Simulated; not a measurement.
A plane-wave DFT run (scalar-relativistic PAW potentials unless the input names others): input and command.

```yaml
crystal:
  lattice:
    - [6.0972939642, 0.0, 0.0]
    - [0.0, 6.0972939642, 0.0]
    - [0.0, 0.0, 6.0972939642]
  atoms:
    - { symbol: Cs, position: [0.0, 0.0, 0.0] }
    - { symbol: Sn, position: [0.5, 0.5, 0.5] }
    - { symbol: I, position: [0.0, 0.5, 0.5] }
    - { symbol: I, position: [0.5, 0.0, 0.5] }
    - { symbol: I, position: [0.5, 0.5, 0.0] }
basis:
  ecutwfc: "400 K"
kpoints:
  mp_grid: { grid: [6, 6, 6] }
hamiltonian:
  xc: r2scan
scf:
  occupations: { method: gaussian, width: 0.02 }
  max_iter: 75
output:
  forces: true
  eigenvalues: true
  stress: true
```

```bash
dft run input.yaml --threads 2 --pin off --max-ram 5120MiB --backend cpu --events-out ev --progress --plain --runs-dir out
```

**Question.** Will this input run?

**Answer.** The program refuses it, because of a cutoff in the wrong unit (basis.ecutwfc: 500 → "400 K"). With the sound run's settings it is accepted.

Abridged log:
```
Error: inconsistent input (basis.ecutwfc, kpoints): the smallest per-k basis holds n_pw = 0 plane waves (k-point 1, counted from 0 among those solved) but the deck needs at least 38 band(s) per channel, and no run solves more bands than the smallest per-k basis has plane waves; raise basis.ecutwfc until the smallest per-k basis, which caps the automatic band count, holds at least 38 plane waves
```